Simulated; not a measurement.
# CaOsO3 (Pm-3m) in the unnamed code: convergence with xc grid

Aim: find how far xc grid must go before the results for CaOsO3 settle, at LDA. This setting moves, with any that are tied to it; all else stays.

Program: the unnamed code. These are calculated values, not measurements. Logs are shortened: lines on timing, memory, paths and dates and some standing lists are left out, and cuts for length are marked.

### 1 Starting point

The structure is cubic, space group Pm-3m (No. 221). The conventional cell has a = 3.952 Å, b = 3.952 Å, c = 3.952 Å, α = 90.00°, β = 90.00°, γ = 90.00°. Os (site symmetry m-3m) has 6 O at 1.98 Å as nearest neighbours. Ca (site symmetry m-3m) is surrounded by 12 O at 2.79 Å. Around O (site symmetry 4/mmm) lie 2 Os at 1.98 Å.

The cell comes from a database or a generator and needn't be the stable form of this composition.

### 2 With xc grid 1

Contents of input.yaml:

```yaml
crystal:
  lattice:
    - [3.952163, 0.0, 0.0]
    - [0.0, 3.952163, 0.0]
    - [0.0, 0.0, 3.952163]
  atoms:
    - { symbol: Os, position: [0.5, 0.5, 0.5] }
    - { symbol: Ca, position: [0.0, 0.0, 0.0] }
    - { symbol: O, position: [0.0, 0.5, 0.5] }
    - { symbol: O, position: [0.5, 0.0, 0.5] }
    - { symbol: O, position: [0.5, 0.5, 0.0] }
hamiltonian:
  xc: lda
  pseudopotentials: { kind: paw, source: jth, xc_functional: pbe }
kpoints:
  mp_grid: { grid: [6, 6, 6] }
scf:
  occupations: { method: gaussian, width: 0.1 }
output:
  forces: true
  stress: true
  eigenvalues: true
basis:
  xc_grid: 1
```

Potentials or basis: JTH PAW.

Run with:

```bash
$ dft run input.yaml --threads 2 --pin off --max-ram 5632MiB --backend cpu --events-out ev --progress --plain --runs-dir out
```

The program printed:

```text
Warning: the checks of this Os dataset prove no rule for summing its radial tables, as where they were carried onto another mesh than they were made on, and Gregory's rule is taken, under which a leading mesh point left out moves its sums only by what lay on the interval it spanned. That does not make them correct, and they differ from Quantum ESPRESSO's on this file; a re-export a fraction of a mesh step off can move them. hamiltonian.pseudopotentials.radial_quadrature: simpson_from_first_knot sums it by `pw.x`'s rule; on a PAW file no value gives `pw.x`'s numbers. What more to know: hamiltonian.pseudopotentials.radial_quadrature, in the input reference
Warning: the checks of this Ca dataset prove no rule for summing its radial tables, as where they were carried onto another mesh than they were made on, and Gregory's rule is taken, under which a leading mesh point left out moves its sums only by what lay on the interval it spanned. That does not make them correct, and they differ from Quantum ESPRESSO's on this file; a re-export a fraction of a mesh step off can move them. hamiltonian.pseudopotentials.radial_quadrature: simpson_from_first_knot sums it by `pw.x`'s rule; on a PAW file no value gives `pw.x`'s numbers. What more to know: hamiltonian.pseudopotentials.radial_quadrature, in the input reference
Warning: the checks of this O dataset prove no rule for summing its radial tables, as where they were carried onto another mesh than they were made on, and Gregory's rule is taken, under which a leading mesh point left out moves its sums only by what lay on the interval it spanned. That does not make them correct, and they differ from Quantum ESPRESSO's on this file; a re-export a fraction of a mesh step off can move them. hamiltonian.pseudopotentials.radial_quadrature: simpson_from_first_knot sums it by `pw.x`'s rule; on a PAW file no value gives `pw.x`'s numbers. What more to know: hamiltonian.pseudopotentials.radial_quadrature, in the input reference
Warning: RAYON_NUM_THREADS=2 ignored (pool sized by the plan → 2); use --threads N
Engine: dft, aarch64-unknown-linux-gnu
Pseudopotentials: kind: paw
Pseudopotential: Os, paw, valence charge 8, recommended cutoff 600 eV (normal), Os.paw
Pseudopotential: Ca, paw, valence charge 10, recommended cutoff 870 eV (normal), Ca.paw
Pseudopotential: O, paw, valence charge 6, recommended cutoff 1380 eV (normal), O.paw
Functional definition: SPW92
  exchange = slater_x
  correlation = pw_c
Crystal: 5 atoms, lattice volume = 61.731 Å³
Basis set: ecut = 1380 eV, 7123 PW (Γ)
Bands: 23, of which v1, the nominal top of the filled ones, is band 18 counted from 1 (17 counted from 0)
Symmetry: 48 space group operations
Space group: Pm-3m (ITA 221), of the structure as read, at distance tolerance 4.0e-5 Å
k-points: 20 of 216
Non-local potential: Os, projectors of the file, l = 0: 2, l = 1: 2, l = 2: 2
Non-local potential: Ca, projectors of the file, l = 0: 2, l = 1: 2, l = 2: 2
Non-local potential: O, projectors of the file, l = 0: 2, l = 1: 2
PAW form: soft (Blöchl's): semilocal exchange-correlation on the pseudo side does not see the compensation charge
PAW frozen core: Ca, regenerated for the run's functional, and the local potential with it (the file was generated under x = pbe(κ = 0.804, μ = 0.2195149727645171), c = pbe(β = 0.06672455060314922))
PAW frozen core: O, regenerated for the run's functional, and the local potential with it (the file was generated under x = pbe(κ = 0.804, μ = 0.2195149727645171), c = pbe(β = 0.06672455060314922))
PAW one-centre angular grid: Os, 590 points (default); XC on 64 Gauss nodes
PAW one-centre angular grid: Ca, 590 points (default); XC on 64 Gauss nodes
PAW one-centre angular grid: O, 110 points (default); XC on 64 Gauss nodes
Initial density: superposition of atomic densities (chi_scale 0.1, normalization cell, long waves kept (reshape's long-wave potential 0.01 eV rms))
Initial wavefunctions: pseudopotential atomic-orbital guess
Functional: x = slater, c = lda
SCF iter   1: F=—  HF=-12675.034510 eV  |F-HF|=—  |Δ(HF+E_count)|=         —  Δρ=2.54e-1  dr2=9.47e1  ethr=3.10e-3  ⟨swp⟩=6.2  Hψ=2543  notcnv=0
preconditioner: auto → Kerker (q_TF=auto, 2.494 Å⁻¹)  [metal: Δε(μ)=0.012 eV  Ē_g=12.172 eV  σ=0.100 eV  W_gap=0.07  n_scr=18 (ndim 8)  ℏωp=27.6 eV  f_vac=0.000  D(μ)=11.15/eV (n_scr^D=178)]
SCF iter   2: F=—  HF=-12668.757732 eV  |F-HF|=—  |Δ(HF+E_count)|=    6.28e0  Δρ=7.07e-2  dr2=2.74e0  ethr=3.10e-3  ⟨swp⟩=4.3  Hψ=1224  notcnv=0  defer=3
SCF iter   3: F=—  HF=-12668.215305 eV  |F-HF|=—  |Δ(HF+E_count)|=   5.42e-1  Δρ=3.43e-2  dr2=6.66e-1  ethr=3.10e-3  ⟨swp⟩=2.8  Hψ=1043  notcnv=0  defer=6
SCF iter   4: F=—  HF=-12668.020870 eV  |F-HF|=—  |Δ(HF+E_count)|=   1.94e-1  Δρ=1.05e-2  dr2=7.64e-2  ethr=1.85e-3  ⟨swp⟩=2.5  Hψ=941  notcnv=0  defer=5
SCF iter   5: F=—  HF=-12668.002806 eV  |F-HF|=—  |Δ(HF+E_count)|=   1.81e-2  Δρ=1.96e-3  dr2=3.56e-3  ethr=2.12e-4  ⟨swp⟩=2.2  Hψ=782  notcnv=0  defer=5
SCF iter   6: F=—  HF=-12668.002119 eV  |F-HF|=—  |Δ(HF+E_count)|=   6.87e-4  Δρ=6.28e-4  dr2=6.60e-4  ethr=9.90e-6  ⟨swp⟩=1.9  Hψ=727  notcnv=0  defer=5
SCF iter   7: F=—  HF=-12668.002003 eV  |F-HF|=—  |Δ(HF+E_count)|=   1.17e-4  Δρ=4.01e-4  dr2=2.55e-4  ethr=1.83e-6  ⟨swp⟩=1.2  Hψ=461  notcnv=0  defer=5
SCF iter   8: F=—  HF=-12668.001949 eV  |F-HF|=—  |Δ(HF+E_count)|=   5.37e-5  Δρ=2.46e-4  dr2=9.90e-5  ethr=7.08e-7  ⟨swp⟩=1.0  Hψ=455  notcnv=0  defer=5
SCF iter   9: F=—  HF=-12668.002027 eV  |F-HF|=—  |Δ(HF+E_count)|=   7.77e-5  Δρ=1.05e-4  dr2=1.71e-5  ethr=2.75e-7  ⟨swp⟩=2.1  Hψ=715  notcnv=0  defer=5
SCF iter  10: F=-12668.002019 eV  HF=-12668.002019 eV  |F-HF|=3.07e-8  |Δ(HF+E_count)|=   7.18e-6  Δρ=1.05e-5  dr2=9.29e-8  ethr=2.78e-10  ⟨swp⟩=7.8  Hψ=2877  notcnv=0
SCF 1 converged in 10 iterations: F = -12668.002019 eV  dr2 = 9.29e-8
SCF converged after 10 iterations
Free energy (F): -12668.002019 eV
Harris-Foulkes:  -12668.002019 eV  (|F-HF|=3.07e-8)
Internal energy: -12667.972945 eV  (E = F + TS)
E sigma→0 (E₀):  -12667.987482 eV
Entropy (-TS):   -0.029074 eV (-5.815 meV/atom)
Fermi energy:    11.062037 eV
--- Per-component energies (eV) ---
  E_band       = -48.669521
  E_kinetic    = 1070.891870
  E_local      = -1825.866021  (includes V_loc(G=0)·N_el)
  E_nonlocal   = 388.949210
  E_hartree    = 547.892236
  E_xc         = -471.757661
  E_vxc        = -558.234439  (∫ρ·V_xc dr)
  E_paw        = -10077.402932  (= ΣΔE_a)
  E_vpaw       = -220.193931  (= ΣTr[D̂ρ^β])
  E_aug_tail   = -0.000035  (compensation charges beyond the density's cutoff)
  E_ewald      = -2301.253320
  E_core_change = 0.573710  (= ΣΔE_core)
  E_smearing   = -0.029074  (= −TS)
  E_closure    = 0.000000  (closes the sum)
  Σ components = -12668.002019   (vs F -12668.002019, Δ=0.00e0)
--- Forces (eV/Å), atoms counted from 1 ---
  atom   1  Os     0.00000000    -0.00000000    -0.00000000
  atom   2  Ca    -0.00000000     0.00000000     0.00000000
  atom   3  O      0.00000000     0.00000000     0.00000000
  atom   4  O      0.00000000    -0.00000000     0.00000000
  atom   5  O      0.00000000     0.00000000     0.00000000
  max |Σ_I F_I| component: 6.59e-29 eV/Å
--- Stress (GPa, compression-positive) ---
      -12.834011       0.000000       0.000000
        0.000000     -12.834011       0.000000
       -0.000000       0.000000     -12.834011
  P = ⅓ Tr σ = -12.8340 GPa (-128.340 kbar)
--- Band table (eV; the first three rows and the last of 20) ---
  k-point 0: bands = ["-30.4139", "-11.6057", "-11.6057", "-11.6057", "-9.4605", "-8.3673", "-8.3673", "4.8482", "4.8482", "4.8482", "7.1114", "7.1114", "7.1114", "7.4241", "7.4241", "7.4241", "7.9936", "7.9936", "7.9936", "11.4828", "11.4828", "12.8735", "13.0609"]
  k-point 1: bands = ["-30.4126", "-11.6678", "-11.6033", "-11.6033", "-9.3010", "-8.3595", "-8.2743", "4.0973", "4.8361", "4.8361", "6.2779", "6.2779", "6.5887", "6.9180", "7.2967", "7.2967", "8.0240", "9.1572", "9.1572", "11.4882", "12.5479", "13.3455", "13.3974"]
  k-point 2: bands = ["-30.4099", "-11.7809", "-11.5985", "-11.5985", "-8.9900", "-8.3438", "-8.0525", "2.5949", "4.8342", "4.8342", "5.4598", "5.4598", "5.8174", "6.5755", "7.2233", "7.2233", "8.0866", "10.4943", "10.4943", "11.4967", "13.5730", "13.9787", "14.0420"]
  k-point 19: bands = ["-30.3992", "-11.6713", "-11.6713", "-11.6713", "-7.8439", "-7.8439", "-7.8439", "1.7035", "2.0008", "2.0008", "3.2626", "3.2626", "3.2626", "8.2313", "8.2313", "8.2313", "11.9496", "11.9496", "11.9496", "13.9462", "13.9462", "13.9462", "15.3311"]
```

Run time: 5 s. Hardware: 2 threads of Arm Neoverse V1, shared host; peak memory 0.49 GiB.

What came out:

```
Free energy            : -12668.0020 eV
Pressure               : -12.8 GPa
Band gap on the k mesh : none (metal or under the smearing width)
```

### 3 With xc grid 2

input.yaml, as its differences from that of step 2:

```diff
@@ -23,2 +23,2 @@
 basis:
-  xc_grid: 1
+  xc_grid: 2
```

Potentials or basis: JTH PAW.

Run with:

```bash
$ dft run input.yaml --threads 2 --pin off --max-ram 5632MiB --backend cpu --events-out ev --progress --plain --runs-dir out
```

It took 5.2 s on 2 threads of Arm Neoverse V1, shared host; peak memory 0.5 GiB.

What came out:

```yaml
Free_energy: -12668.0020 eV
Pressure: -12.8 GPa
Band_gap_on_the_k_mesh: none (metal or under the smearing width)
```

### 4 With xc grid 3

input.yaml, as its differences from that of step 3:

```diff
@@ -23,2 +23,2 @@
 basis:
-  xc_grid: 2
+  xc_grid: 3
```

Run with:

```bash
$ dft run input.yaml --threads 2 --pin off --max-ram 5632MiB --backend cpu --events-out ev --progress --plain --runs-dir out
```

Run time: 5.4 s. Hardware: 2 threads of Arm Neoverse V1, shared host; peak memory 0.52 GiB.

It converged, with:

```
Free energy            : -12668.0020 eV
Pressure               : -12.8 GPa
Band gap on the k mesh : none (metal or under the smearing width)
```

### 5 With xc grid 4

input.yaml, as its differences from that of step 4:

```diff
@@ -23,2 +23,2 @@
 basis:
-  xc_grid: 3
+  xc_grid: 4
```

Run with:

```bash
$ dft run input.yaml --threads 2 --pin off --max-ram 5632MiB --backend cpu --events-out ev --progress --plain --runs-dir out
```

Wall time 6.2 s (2 threads of Arm Neoverse V1, shared host); peak memory 0.56 GiB.

It converged, with:

| Quantity | Value |
| --- | --- |
| Free energy | -12668.0020 eV |
| Pressure | -12.8 GPa |
| Band gap on the k mesh | none (metal or under the smearing width) |

### 6 With xc grid 5

input.yaml, as its differences from that of step 5:

```diff
@@ -23,2 +23,2 @@
 basis:
-  xc_grid: 4
+  xc_grid: 5
```

Potentials or basis: JTH PAW.

Run with:

```bash
$ dft run input.yaml --threads 2 --pin off --max-ram 5632MiB --backend cpu --events-out ev --progress --plain --runs-dir out
```

Wall time 6.2 s (2 threads of Arm Neoverse V1, shared host); peak memory 0.67 GiB.

Results (log left out):

```
Free energy            : -12668.0020 eV
Pressure               : -12.8 GPa
Band gap on the k mesh : none (metal or under the smearing width)
```

### 7 Result

```
xc grid  energy less the tightest run, at zero smearing (meV/atom)  SCF cycles  CPU time (s)  peak memory (GiB)
      1                                                       0.00          10           9.6               0.49
      2                                                       0.00          10            10                0.5
      3                                                       0.00          11            10               0.52
      4                                                       0.00          11            12               0.56
      5                                                       0.00          11            12               0.67
```

Against the tightest run, the energy stays within 1 meV/atom from 1 on. The tightest run that finished is the yardstick and may itself not be fully converged.
